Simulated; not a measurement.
A crystal of composition P2I4 at more than one level of theory

Plane-wave PAW calculations, scalar-relativistic unless spin-orbit coupling is named; Γ-centred meshes, relaxations with the symmetry kept. Pressure is positive in compression. No spin polarisation at the first level.

Plane waves to 420 eV, a k mesh through Γ of 6×4×4 on the computed 6-atom cell and Gaussian smearing (0.02 eV); no spin polarisation.

Structure relaxed with PBE+D3(BJ):

```cif
data_structure
_symmetry_space_group_name_H-M 'P-1'
_symmetry_Int_Tables_number 2
_cell_length_a 4.3595
_cell_length_b 6.9741
_cell_length_c 7.2920
_cell_angle_alpha 80.861
_cell_angle_beta 74.609
_cell_angle_gamma 82.320
_cell_volume 210.06
loop_
_atom_site_label
_atom_site_type_symbol
_atom_site_symmetry_multiplicity
_atom_site_Wyckoff_symbol
_atom_site_fract_x
_atom_site_fract_y
_atom_site_fract_z
_atom_site_occupancy
P1 P 2 i 0.60836 0.14258 0.96184 1
I1 I 2 i 0.42931 0.22724 0.65802 1
I2 I 2 i 0.17378 0.30952 0.19834 1
```

| level | cell | cutoff (eV) | k mesh | primitive cell | V (Å³/atom) | P (GPa; residual where relaxed) | gap on mesh (eV) |
| --- | --- | --- | --- | --- | --- | --- | --- |
| PBE+D3(BJ) | relaxed | 420 | 6×4×4 | a = 4.36 Å, b = 6.97 Å, c = 7.29 Å, α = 80.86°, β = 74.61°, γ = 82.32° | 35.0 | -0.01 | 1.51 |
| PBEsol | relaxed | 420 | 6×4×4 | a = 4.36 Å, b = 7.08 Å, c = 7.22 Å, α = 80.92°, β = 75.18°, γ = 80.15° | 35.1 | -0.01 | 1.49 |

The start is a cell measured at 120 K (doi:10.1107/S0108270195012510), with 36.28 Å³ an atom; a static calculation leaves out thermal expansion, so the difference isn't the functional's error alone.

Spin-orbit coupling is left out.

Cost: 2 runs of about 11 core-minutes in all, on Arm Neoverse V1 (shared hosts).